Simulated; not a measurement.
An input and the part of its output that reports the observables at the nuclei.

The start is a computed structure from the Materials Project (it need not be an observed phase).

```yaml
crystal:
  lattice:
    - [5.019237, 0.0, 0.0]
    - [0.0, 7.048355, 0.0]
    - [0.0, 0.0, 5.033902]
  atoms:
    - { symbol: Al, position: [0.0, 0.5, 0.0] }
    - { symbol: Al, position: [0.5, 0.0, 0.5] }
    - { symbol: Al, position: [0.0, 0.0, 0.0] }
    - { symbol: Al, position: [0.5, 0.5, 0.5] }
    - { symbol: H, position: [0.263438, 0.25, 0.293787] }
    - { symbol: H, position: [0.763438, 0.25, 0.206213] }
    - { symbol: H, position: [0.736562, 0.75, 0.706213] }
    - { symbol: H, position: [0.236562, 0.75, 0.793787] }
    - { symbol: H, position: [0.0, 0.0, 0.5] }
    - { symbol: H, position: [0.5, 0.5, 0.0] }
    - { symbol: H, position: [0.0, 0.5, 0.5] }
    - { symbol: H, position: [0.5, 0.0, 0.0] }
    - { symbol: H, position: [0.348628, 0.25, 0.852743] }
    - { symbol: H, position: [0.848628, 0.25, 0.647257] }
    - { symbol: H, position: [0.651372, 0.75, 0.147257] }
    - { symbol: H, position: [0.151372, 0.75, 0.352743] }
    - { symbol: O, position: [0.442615, 0.25, 0.376167] }
    - { symbol: O, position: [0.942615, 0.25, 0.123833] }
    - { symbol: O, position: [0.557385, 0.75, 0.623833] }
    - { symbol: O, position: [0.057385, 0.75, 0.876167] }
    - { symbol: O, position: [0.338309, 0.07344, 0.848646] }
    - { symbol: O, position: [0.838309, 0.42656, 0.651354] }
    - { symbol: O, position: [0.661691, 0.57344, 0.151354] }
    - { symbol: O, position: [0.161691, 0.92656, 0.348646] }
    - { symbol: O, position: [0.661691, 0.92656, 0.151354] }
    - { symbol: O, position: [0.161691, 0.57344, 0.348646] }
    - { symbol: O, position: [0.338309, 0.42656, 0.848646] }
    - { symbol: O, position: [0.838309, 0.07344, 0.651354] }
kpoints:
  mp_grid: { grid: [5, 4, 5] }
scf:
  occupations: { method: fermi_dirac, width: 0.02 }
hamiltonian:
  xc: pbe
  pseudopotentials: { kind: paw }
output:
  forces: true
  stress: true
  populations: true
  efg:
    quadrupole_moments_barn: { Al: 0.1466, H: 0.00285783, O: -0.02558 }
    contact_densities: true
  write_density: true
  write_potential: true
  elf: true
  volumetric_format: npy
relax:
  f_tol: 0.02
  max_steps: 60
```

```sh
dft run input.yaml --threads 1 --pin off --max-ram 2560MiB --backend cpu --events-out ev --progress --plain --runs-dir out
```

The run relaxes the ions first, and the block belongs to the relaxed positions.

Of the output, the block on the nuclei alone is shown; the set-up, the SCF iterations, energies, forces and stress are cut. One atom of each set with nearly equal values is shown.

```
--- PAW observables at the nuclei: V_zz in 10²¹ V/m², potentials from the cell's mean, atoms counted from 1 ---
  atom   1  Al V_zz =    +1.371462   η = 0.3623   by run symmetry: allowed   C_q = +4.8615 MHz
            electrostatic potential = -1227.371654 V   contact ρ = 10078.146524 e/Å³
  atom   5  H  V_zz =    +3.409701   η = 0.0942   by run symmetry: allowed   C_q = +0.2356 MHz
            electrostatic potential = -38.754048 V   contact ρ = 2.904209 e/Å³
  atom   9  H  V_zz =    +0.193899   η = 0.5841   by run symmetry: allowed   C_q = +0.0134 MHz
            electrostatic potential = -38.756570 V   contact ρ = 2.222208 e/Å³
  atom  13  H  V_zz =    -0.055702   η = 0.9252   by run symmetry: allowed   C_q = -0.0038 MHz
            electrostatic potential = -38.624997 V   contact ρ = 2.154511 e/Å³
  atom  17  O  V_zz =    +9.994983   η = 0.8354   by run symmetry: allowed   C_q = -6.1821 MHz
            electrostatic potential = -621.009833 V   contact ρ = 2154.227814 e/Å³
  atom  21  O  V_zz =    +2.283568   η = 0.4998   by run symmetry: allowed   C_q = -1.4124 MHz
            electrostatic potential = -621.478991 V   contact ρ = 2155.143190 e/Å³
```

The relaxation (4 steps) took 68 s of wall time (68 s of CPU time) and 0.6 GiB at its peak, on 1 thread of Arm Neoverse V2 (aarch64; 8 cores open to the job, memory cap 2.5 GiB, no GPU), a shared host with a load of 0.5 a core.
